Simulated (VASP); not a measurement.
SnS2: single point with PBE+D3(BJ)

SnS2, a slab with vacuum:

```
S Sn
1.0
     3.66465    0.00000    0.00000
    -1.83232    3.17368    0.00000
     0.00000    0.00000   23.43654
S Sn
2 1
Direct
  0.00000 0.00000 0.19201
  0.66667 0.33333 0.31866
  0.33333 0.66667 0.25533
```

The cell isn't the ideal one: the lower layer alone in the bilayer's cell.

```
Program                : VASP 6.6.1
Task                   : single point
Functional             : PBE
Dispersion             : D3(BJ)
Potentials or basis    : VASP PAW PBE potentials, release 64 (S, Sn_d)
Cutoff                 : 520 eV
k mesh                 : 9 × 9 × 1
Occupations            : gaussian, width 0.05 eV
Spin                   : no spin polarisation
Dipole correction      : yes
Further INCAR settings : ALGO = Fast; EDIFF = 1e-06; NBANDS = 20
```

```
Largest force                          : 0.008 eV/Å
Band gap on the k mesh                 : 1.63 eV, indirect (least direct gap 1.88 eV)
Dispersion energy per atom             : -0.232 eV
Ionisation potential of the upper face : 6.75 eV
```

Forces in eV/Å, atoms in the order of the input:
```
S    0.000  0.000  0.008
S    0.000  0.000 -0.008
Sn   0.000  0.000  0.000
```

Levels at points of the mesh, in eV from the valence-band top:
```tsv
k point	band 9	band 10	band 11	band 12	band 13	band 14	band 15	band 16	band 17	band 18
(0.00, 0.00, 0.00)	-0.87	-0.46	-0.46	-0.09	-0.09	2.45	3.87	5.48	5.48	6.36
```

Run time: 2.1 min on 1 thread of AMD EPYC 7R13 Processor (Zen 3), with other jobs on the host, peak memory 0.36 GiB.

Caveat: spin-orbit coupling is left out, which moves the levels of the heavy elements.
